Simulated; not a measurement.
# PbS (Cmcm): further runs

Aim: see how the results for PbS move with the level of theory and the settings. Levels: LDA, r2SCAN. Tasks: elastic constants, band structure.

All numbers are computed with an electronic-structure code; they aren't measurements. Logs are shortened: lines on timing, memory, paths and dates and some standing lists are left out, and cuts for length are marked.

## Step 1: The structure

The structure is orthorhombic, space group Cmcm (No. 63). Conventional cell: a = 4.160 Å, b = 11.983 Å, c = 4.279 Å, α = 90.00°, β = 90.00°, γ = 90.00°. Around Pb (site symmetry m2m) lie 5 S at 2.69 to 2.99 Å. S (site symmetry m2m) is surrounded by 5 Pb at 2.69 to 2.99 Å.

Measurements of this composition are mostly on another form, of space group No. 225.

## Step 2: Elastic constants, LDA

input.yaml reads:

```yaml
crystal:
  lattice:
    - [2.079952695, -5.991296865, 0.0]
    - [2.079952695, 5.991296865, 0.0]
    - [0.0, 0.0, 4.27932094]
  atoms:
    - { symbol: Pb, position: [0.13056335, 0.86943665, 0.25] }
    - { symbol: Pb, position: [0.86943665, 0.13056335, 0.75] }
    - { symbol: S, position: [0.35479709, 0.64520291, 0.25] }
    - { symbol: S, position: [0.64520291, 0.35479709, 0.75] }
hamiltonian:
  xc: lda
  pseudopotentials: { kind: paw }
kpoints:
  mp_grid: { grid: [5, 5, 5] }
scf:
  occupations: { method: fixed }
output:
  forces: true
  stress: true
elastic:
  mode: relaxed_ion
  stencil: two_point
```

Potentials or basis: built-in PAW.

On the command line:

```console
> dft run input.yaml --threads 2 --pin off --max-ram 5632MiB --backend cpu --events-out ev --progress --plain --runs-dir out
```

Output:

```text
Warning: RAYON_NUM_THREADS=2 ignored (pool sized by the plan → 2); use --threads N
Engine: dft, x86_64-unknown-linux-gnu
Pseudopotentials: kind: paw
Pseudopotential: Pb, paw, valence charge 14, recommended cutoff 420 eV (normal), Pb.paw
Pseudopotential: S, paw, valence charge 6, recommended cutoff 420 eV (normal), S.paw
Functional definition: SPW92
  exchange = slater_x
  correlation = pw_c
Crystal: 4 atoms, lattice volume = 106.654 Å³
Basis set: ecut = 420 eV, 2077 PW (Γ)
Bands: 24, of which v1, the nominal top of the filled ones, is band 20 counted from 1 (19 counted from 0)
Symmetry: 8 space group operations
Space group: Cmcm (ITA 63), of the structure as read, at distance tolerance 4.7e-5 Å
k-points: 27 of 125
Non-local potential: Pb, projectors of the file, l = 0: 2, l = 1: 2, l = 2: 2, l = 3: 2
Non-local potential: S, projectors of the file, l = 0: 2, l = 1: 2, l = 2: 2
PAW form: soft (Blöchl's): semilocal exchange-correlation on the pseudo side does not see the compensation charge
PAW frozen core: Pb, regenerated for the run's functional, and the local potential with it (the file was generated under x = pbe(κ = 0.804, μ = 0.2195149727645171), c = pbe(β = 0.06672455060314922))
PAW frozen core: S, regenerated for the run's functional, and the local potential with it (the file was generated under x = pbe(κ = 0.804, μ = 0.2195149727645171), c = pbe(β = 0.06672455060314922))
PAW one-centre angular grid: Pb, 590 points (default); XC on 64 Gauss nodes
PAW one-centre angular grid: S, 110 points (default); XC on 64 Gauss nodes
Initial density: superposition of atomic densities (neutral atoms: chi_scale 0, normalization atom), corrected by the library's trained network
Initial wavefunctions: pseudopotential atomic-orbital guess
Functional: x = slater, c = lda
SCF iter   1: F=—  HF=-24945.692494 eV  |F-HF|=—  |Δ(HF+E_count)|=         —  Δρ=5.97e-3  dr2=5.43e-2  ethr=1.77e-3  ⟨swp⟩=5.1  Hψ=2617  notcnv=0  defer=44
preconditioner: auto → Resta (q_TF=auto, 2.317 Å⁻¹)  ε∞=3.7  [insulator: Δε(μ)=1.010 eV  Ē_g=13.799 eV  n_scr=26 (ndim 8)  ℏωp=22.7 eV  f_vac=0.000  ε∞_Penn≈3.7]
SCF iter   2: F=—  HF=-24945.675655 eV  |F-HF|=—  |Δ(HF+E_count)|=   1.68e-2  Δρ=2.67e-3  dr2=6.11e-3  ethr=1.36e-4  ⟨swp⟩=2.0  Hψ=918  notcnv=0  defer=54
SCF iter   3: F=—  HF=-24945.673604 eV  |F-HF|=—  |Δ(HF+E_count)|=   2.05e-3  Δρ=6.96e-4  dr2=5.33e-4  ethr=1.53e-5  ⟨swp⟩=3.0  Hψ=1242  notcnv=0  defer=54
SCF iter   4: F=—  HF=-24945.673466 eV  |F-HF|=—  |Δ(HF+E_count)|=   1.38e-4  Δρ=1.85e-4  dr2=3.19e-5  ethr=1.33e-6  ⟨swp⟩=2.0  Hψ=734  notcnv=0  defer=46
SCF iter   5: F=—  HF=-24945.673466 eV  |F-HF|=—  |Δ(HF+E_count)|=   1.07e-7  Δρ=2.45e-5  dr2=6.21e-7  ethr=7.96e-8  ⟨swp⟩=2.2  Hψ=853  notcnv=0  defer=26
SCF iter   6: F=—  HF=-24945.673467 eV  |F-HF|=—  |Δ(HF+E_count)|=   1.51e-6  Δρ=5.91e-6  dr2=6.84e-8  ethr=1.55e-9  ⟨swp⟩=2.8  Hψ=1212  notcnv=0  defer=14
SCF iter   7: F=—  HF=-24945.673467 eV  |F-HF|=—  |Δ(HF+E_count)|=   7.76e-9  Δρ=1.56e-6  dr2=3.37e-9  ethr=1.71e-10  ⟨swp⟩=2.0  Hψ=1188  notcnv=0  defer=14
SCF iter   8: F=—  HF=-24945.673467 eV  |F-HF|=—  |Δ(HF+E_count)|=  1.09e-10  Δρ=2.97e-7  dr2=9.55e-11  ethr=8.41e-12  ⟨swp⟩=2.9  Hψ=1246  notcnv=0  defer=14
SCF iter   9: F=—  HF=-24945.673467 eV  |F-HF|=—  |Δ(HF+E_count)|=  7.28e-12  Δρ=6.89e-8  dr2=5.16e-12  ethr=2.39e-13 (applied; sched 1.00e-12)  ⟨swp⟩=2.0  Hψ=1188  notcnv=0  defer=14
SCF iter  10: F=—  HF=-24945.673467 eV  |F-HF|=—  |Δ(HF+E_count)|=  3.64e-12  Δρ=1.24e-8  dr2=2.72e-13  ethr=1.29e-14 (applied; sched 1.00e-12)  ⟨swp⟩=2.0  Hψ=1186  notcnv=0  defer=14
SCF iter  11: F=-24945.673467 eV  HF=-24945.673467 eV  |F-HF|=7.28e-12  |Δ(HF+E_count)|=    0.00e0  Δρ=3.20e-9  dr2=1.50e-14  ethr=1.00e-12  ⟨swp⟩=7.0  Hψ=3109  notcnv=0
SCF 1 converged in 11 iterations: F = -24945.673467 eV  dr2 = 1.50e-14
relax step   1: F+E_penalty+E_count = -24945.67346703 eV  Δ(F+E_penalty+E_count) = +0.000e0 eV  max|allowed force component| = 1.102e-1 eV/Å  Δτ_max = 0.0000 Å  (11 SCF iters, accepted)
Initial density: handed on by an earlier stage of this run
Initial wavefunctions: pseudopotential atomic-orbital guess (no wavefunctions were taken with the density)
SCF iter   1: F=—  HF=-24956.291982 eV  |F-HF|=—  |Δ(HF+E_count)|=         —  Δρ=1.33e-1  dr2=3.47e1  ethr=3.10e-3  ⟨swp⟩=5.7  Hψ=2936  notcnv=0  defer=45
preconditioner: auto → Resta (q_TF=auto, 2.317 Å⁻¹)  ε∞=3.6  [insulator: Δε(μ)=1.040 eV  Ē_g=14.132 eV  n_scr=26 (ndim 8)  ℏωp=22.7 eV  f_vac=0.000  ε∞_Penn≈3.6]
SCF iter   2: F=—  HF=-24945.995355 eV  |F-HF|=—  |Δ(HF+E_count)|=    1.03e1  Δρ=3.03e-2  dr2=1.47e0  ethr=3.10e-3  ⟨swp⟩=4.0  Hψ=2112  notcnv=0  defer=41
SCF iter   3: F=—  HF=-24945.618820 eV  |F-HF|=—  |Δ(HF+E_count)|=   3.77e-1  Δρ=4.46e-3  dr2=2.32e-2  ethr=3.10e-3  ⟨swp⟩=2.6  Hψ=1328  notcnv=0  defer=40
SCF iter   4: F=—  HF=-24945.672652 eV  |F-HF|=—  |Δ(HF+E_count)|=   5.38e-2  Δρ=1.83e-3  dr2=3.87e-3  ethr=5.79e-5  ⟨swp⟩=2.9  Hψ=1275  notcnv=0  defer=54
SCF iter   5: F=—  HF=-24945.673447 eV  |F-HF|=—  |Δ(HF+E_count)|=   7.94e-4  Δρ=4.88e-4  dr2=4.67e-4  ethr=9.67e-6  ⟨swp⟩=2.4  Hψ=963  notcnv=0  defer=54
SCF iter   6: F=—  HF=-24945.673325 eV  |F-HF|=—  |Δ(HF+E_count)|=   1.21e-4  Δρ=1.20e-4  dr2=3.13e-5  ethr=1.17e-6  ⟨swp⟩=2.4  Hψ=998  notcnv=0  defer=48
SCF iter   7: F=—  HF=-24945.673336 eV  |F-HF|=—  |Δ(HF+E_count)|=   1.10e-5  Δρ=3.99e-5  dr2=2.40e-6  ethr=7.83e-8  ⟨swp⟩=2.6  Hψ=1067  notcnv=0  defer=22
SCF iter   8: F=—  HF=-24945.673335 eV  |F-HF|=—  |Δ(HF+E_count)|=   1.35e-6  Δρ=6.83e-6  dr2=5.71e-8  ethr=6.01e-9  ⟨swp⟩=2.0  Hψ=1182  notcnv=0  defer=9
SCF iter   9: F=—  HF=-24945.673335 eV  |F-HF|=—  |Δ(HF+E_count)|=   3.84e-9  Δρ=1.46e-6  dr2=2.94e-9  ethr=1.43e-10  ⟨swp⟩=2.4  Hψ=1063  notcnv=0  defer=9
SCF iter  10: F=—  HF=-24945.673335 eV  |F-HF|=—  |Δ(HF+E_count)|=  8.00e-11  Δρ=2.80e-7  dr2=7.55e-11  ethr=7.34e-12  ⟨swp⟩=2.0  Hψ=1081  notcnv=0  defer=9
SCF iter  11: F=—  HF=-24945.673335 eV  |F-HF|=—  |Δ(HF+E_count)|=  1.09e-11  Δρ=6.00e-8  dr2=3.04e-12  ethr=1.89e-13 (applied; sched 1.00e-12)  ⟨swp⟩=2.0  Hψ=1186  notcnv=0  defer=9
[... 536 lines left out ...]
SCF converged after 10 iterations
Free energy (F): -24945.675517 eV
Harris-Foulkes:  -24945.675517 eV  (|F-HF|=3.64e-12)
Internal energy: -24945.675517 eV  (E = F + TS)
E sigma→0 (E₀):  -24945.675517 eV
Fermi energy:    7.205909 eV
--- Per-component energies (eV) ---
  E_band       = -134.995233
  E_kinetic    = 788.205613
  E_local      = -2542.580044  (includes V_loc(G=0)·N_el)
  E_nonlocal   = 767.391467
  E_hartree    = 986.441487
  E_xc         = -630.485257
  E_vxc        = -441.917090  (∫ρ·V_xc dr)
  E_paw        = -21339.717055  (= ΣΔE_a)
  E_vpaw       = -678.978246  (= ΣTr[D̂ρ^β])
  E_aug_tail   = 0.000092  (compensation charges beyond the density's cutoff)
  E_ewald      = -2975.082789
  E_core_change = 0.150968  (= ΣΔE_core)
  E_smearing   = -0.000000  (= −TS)
  E_closure    = 0.000000  (closes the sum)
  Σ components = -24945.675517   (vs F -24945.675517, Δ=0.00e0)
--- Forces (eV/Å), atoms counted from 1 ---
  atom   1  Pb     0.00000000    -0.00000048     0.00000000
  atom   2  Pb     0.00000000     0.00000048     0.00000000
  atom   3  S      0.00000000    -0.00000018     0.00000000
  atom   4  S      0.00000000     0.00000018     0.00000000
  max |Σ_I F_I| component: 0.00e0 eV/Å
--- Stress (GPa, compression-positive) ---
       -3.367826       0.000000       0.000000
        0.000000      -2.421186       0.000000
        0.000000       0.000000      -3.669911
  P = ⅓ Tr σ = -3.1530 GPa (-31.530 kbar)
--- Band table (eV; the first three rows and the last of 27) ---
  k-point 0: bands = ["-9.1285", "-9.0140", "-9.0039", "-9.0007", "-8.9712", "-8.9677", "-8.9561", "-8.9480", "-8.9278", "-8.8877", "-5.7990", "-3.9296", "0.2453", "1.2923", "2.9338", "4.2228", "4.7818", "5.5472", "5.7205", "6.7026", "11.7902", "11.8046", "11.9603", "12.7125"]
  k-point 1: bands = ["-9.1043", "-9.0165", "-9.0043", "-8.9842", "-8.9811", "-8.9769", "-8.9629", "-8.9342", "-8.9230", "-8.9027", "-5.5700", "-3.9476", "-0.2782", "0.7532", "3.1887", "4.7761", "5.0755", "5.7871", "6.2102", "6.4610", "10.9166", "11.0055", "11.0088", "11.9764"]
  k-point 2: bands = ["-9.0591", "-9.0292", "-8.9986", "-8.9974", "-8.9851", "-8.9588", "-8.9584", "-8.9342", "-8.9241", "-8.9202", "-4.9514", "-4.2486", "-0.7187", "-0.2174", "3.9453", "4.8909", "5.7861", "6.1667", "6.6408", "7.0635", "9.0945", "9.3664", "9.8527", "10.3123"]
  k-point 26: bands = ["-9.0680", "-9.0340", "-8.9916", "-8.9847", "-8.9721", "-8.9674", "-8.9402", "-8.9376", "-8.9350", "-8.9233", "-4.8232", "-4.2957", "-1.1209", "-0.5205", "5.4058", "5.5976", "5.8706", "6.2161", "6.3997", "7.2059", "8.4033", "9.2754", "10.1573", "10.5166"]
--- Elastic constants: 6 strain directions × 2 members + reference (group order 8) ---
  dense FFT box of the reference and of every strained cell: 45×45×30
  strains applied: 11, 22, 33, 23, 13, 12; error gains: componentwise 1.00 (the most a stress slope's error grows in a printed constant), spectral 1.00 (1 for all six strains in a standard setting)
  reference relaxed by the batch: 6 steps; max|allowed force component| 1.10e-1 eV/Å at the deck's positions, 4.86e-7 at the last accepted step, 4.84e-7 by the solve of record
  largest displacement 1.9e-2 Å; the constants are those of the deck's cell at these positions:
  atoms:
    - { symbol: Pb, position: [0.1321756381945578, 0.8678243618054422, 0.25] }
    - { symbol: Pb, position: [0.8678243618054422, 0.1321756381945578, 0.7500000000000001] }
    - { symbol: S, position: [0.35494968919044845, 0.6450503108095516, 0.25] }
    - { symbol: S, position: [0.6450503108095516, 0.35494968919044845, 0.7500000000000001] }
  C = ∂σ_k/∂η_j (tension-positive GPa; Voigt order 11 22 33 23 13 12):
        79.493     -3.370     37.264      0.000      0.000      0.000
        -2.428     18.199      6.160      0.000      0.000      0.000
        36.963      4.912     76.785      0.000      0.000      0.000
         0.000      0.000      0.000      8.690      0.000      0.000
         0.000      0.000      0.000      0.000     51.469      0.000
         0.000      0.000      0.000      0.000      0.000     -7.167
  reference stress σ⁰ (GPa):      3.368      2.421      3.670     -0.000     -0.000     -0.000
  C* (energy form; C + prestress term) asymmetry max|C*_kj − C*_jk| = 4.012e-3 GPa — a small one proves nothing (zero by symmetry where the batch's group is 432, −43m or m−3m); a large one is finite-difference/SCF noise where every solve meets its electron count
  moduli (Voigt/Reuss/Hill, GPa): K = 28.22/13.83/21.03   G = 19.58/38.15/28.87   E = 59.41   ν = 0.029
  mechanically stable: NO (min eigenvalue of sym C = -7.17 GPa)
  the cell is mechanically unstable, and its weakest contacts join parallel layers: if it is meant as a slab among its images, read the layer's verdict in place of the crystal's
  the layer in its plane, per area (N/m: the tensor there times 5.9913 Å, the cell's volume per area; the error gains are the tensor's), 1 along (1.000, 0.000, 0.000), 2 along (-0.000, 0.000, 1.000):
    C11 = 47.63   C22 = 46.00   C12 = 22.24   C66 = 30.84   C16 = 0.00   C26 = 0.00
  moduli of the layer (Voigt/Reuss/Hill, N/m): K = 34.53/34.51/34.52   G = 21.56/17.57/19.57   E = 49.95   ν = 0.276
  mechanically stable in its plane: yes (min eigenvalue of those constants = 24.56 N/m; a buckling out of the plane is not judged)
  strain η (Voigt 11):  stress-route row diagonal C_11 = 79.49 GPa, energy-path curvature d²(F+E_count+ΔE)/dδ²/Ω₀ = 79.49 GPa
         δ    σ_11 (GPa)             F (eV)   n_scf  n_hpsi   n_pw
    -2.000e-3       3.2079      -24945.6798977       2    6038   2092   relax 2 steps, max|allowed force component| 4.10e-5 eV/Å
     2.000e-3       3.5259      -24945.6709290       2    6025   2099   relax 2 steps, max|allowed force component| 2.24e-5 eV/Å
  strain η (Voigt 22):  stress-route row diagonal C_22 = 18.20 GPa, energy-path curvature d²(F+E_count+ΔE)/dδ²/Ω₀ = 18.18 GPa
         δ    σ_22 (GPa)             F (eV)   n_scf  n_hpsi   n_pw
    -2.000e-3       2.3835      -24945.6787196       2    5966   2092   relax 3 steps, max|allowed force component| 3.36e-6 eV/Å
     2.000e-3       2.4563      -24945.6722721       2    6070   2099   relax 3 steps, max|allowed force component| 4.60e-6 eV/Å
  strain η (Voigt 33):  stress-route row diagonal C_33 = 76.78 GPa, energy-path curvature d²(F+E_count+ΔE)/dδ²/Ω₀ = 76.79 GPa
         δ    σ_33 (GPa)             F (eV)   n_scf  n_hpsi   n_pw
    -2.000e-3       3.5155      -24945.6803039       2    6018   2091   relax 2 steps, max|allowed force component| 2.24e-5 eV/Å
     2.000e-3       3.8227      -24945.6705285       2    5999   2098   relax 2 steps, max|allowed force component| 2.28e-5 eV/Å
  strain η (Voigt 23):  stress-route row diagonal C_44 = 8.69 GPa, energy-path curvature d²(F+E_count+ΔE)/dδ²/Ω₀ = 7.17 GPa
         δ    σ_23 (GPa)             F (eV)   n_scf  n_hpsi   n_pw
    -2.000e-3      -0.0174      -24945.6755089       2    8640   2096   relax 7 steps, max|allowed force component| 1.23e-6 eV/Å
     2.000e-3       0.0174      -24945.6755089       2    8632   2096   relax 3 steps, max|allowed force component| 1.14e-6 eV/Å
  strain η (Voigt 13):  stress-route row diagonal C_55 = 51.47 GPa, energy-path curvature d²(F+E_count+ΔE)/dδ²/Ω₀ = 49.71 GPa
         δ    σ_13 (GPa)             F (eV)   n_scf  n_hpsi   n_pw
    -2.000e-3      -0.1029      -24945.6754526       2    8698   2095   relax 1 steps, max|allowed force component| 1.94e-5 eV/Å
     2.000e-3       0.1029      -24945.6754526       2    8731   2095   relax 1 steps, max|allowed force component| 1.94e-5 eV/Å
  strain η (Voigt 12):  stress-route row diagonal C_66 = -7.17 GPa, energy-path curvature d²(F+E_count+ΔE)/dδ²/Ω₀ = -8.62 GPa
         δ    σ_12 (GPa)             F (eV)   n_scf  n_hpsi   n_pw
    -2.000e-3       0.0143      -24945.6755322       2    8705   2098   relax 6 steps, max|allowed force component| 3.14e-6 eV/Å
     2.000e-3      -0.0143      -24945.6755322       2    8658   2098   relax 6 steps, max|allowed force component| 3.31e-5 eV/Å
```

Wall time 2.8 min (2 threads of Intel Xeon at 2.70GHz, shared host); peak memory 0.47 GiB.

Results:

```
Free energy            : -24945.6755 eV
Pressure               : -3.2 GPa
Band gap on the k mesh : 1.09 eV, indirect (least direct gap 1.15 eV)
Voigt bulk modulus     : 28 GPa
```

Stress tensor (GPa, compression positive):
```
-3.37  0.00  0.00
 0.00 -2.42  0.00
 0.00  0.00 -3.67
```

Elastic tensor in Voigt notation (GPa, in the Cartesian axes of the cell as first typed):
```
79 -3 37  0  0  0
-2 18  6  0  0  0
37  5 77  0  0  0
 0  0  0  9  0  0
 0  0  0  0 51  0
 0  0  0  0  0 -7
```

Caveat: the cell is more than 3 GPa from zero pressure, which shifts response properties; odd divisions of the mesh miss points on the zone boundary, where band edges often lie, so the gap on the mesh can be too wide; the elastic tensor has a negative eigenvalue, so either the cell is unstable as it stands or the mesh is too thin; spin-orbit coupling is left out, which as a rule narrows the gap of such compounds by several tenths of an eV; the PAW data sets come from PBE, with cores solved anew for the run's functional, which leaves a small shift of forces and pressure. A k mesh can miss the band edges.

(Continued in part 2 of 2.)
